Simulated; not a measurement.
# Ionic part of the dielectric constant of AlP at 22 GPa, mode by mode

Method: DFT PBEsol, scalar-relativistic, plane waves, PAW. Settings: 420 eV plane-wave cutoff, Γ-centred 12×12×6 mesh, fixed occupations. No spin polarisation. Phonons by linear response, acoustic sum rule imposed.

Symmetry: P6_3mc, No. 186, hexagonal system. The conventional cell has a = 3.635 Å, b = 3.635 Å, c = 5.993 Å, α = 90.00°, β = 90.00°, γ = 120.00°. Al (site symmetry 3m) has 4 P at 2.23 to 2.24 Å as nearest neighbours. Around P (site symmetry 3m) lie 4 Al at 2.23 to 2.24 Å.

Other phases may be more stable at this pressure.

The primitive cell has V = 68.56 Å³ and ε∞,zz = 8.833. Each polar mode adds Δε = (4.92064×10⁷/V)·S/ν² along z, with S its oscillator strength in e²/amu, ν in cm⁻¹ and V in Å³.

Problem. From these modes, find each Δε and ε0,zz.
```csv
ν (cm⁻¹),S_zz (e²/amu)
530.8,0.7123
```

Solution.
```
ν (cm⁻¹)    Δε
   530.8  1.81
```

The sum is 1.814, so ε0,zz = 10.65; the run's tensor has 10.65.

Problem. Where do the longitudinal modes lie for a wave vector along z?

Solution. At 583 cm⁻¹. The Lyddane–Sachs–Teller product Π(ν_LO/ν_TO)² = 1.21 matches ε0/ε∞ = 1.21.

This wurtzite form isn't the usual stable structure of the compound at low pressure.

Cost: 1 run of about 2.3 core-minutes, on AMD EPYC 7R43 (Zen 3) (shared hosts).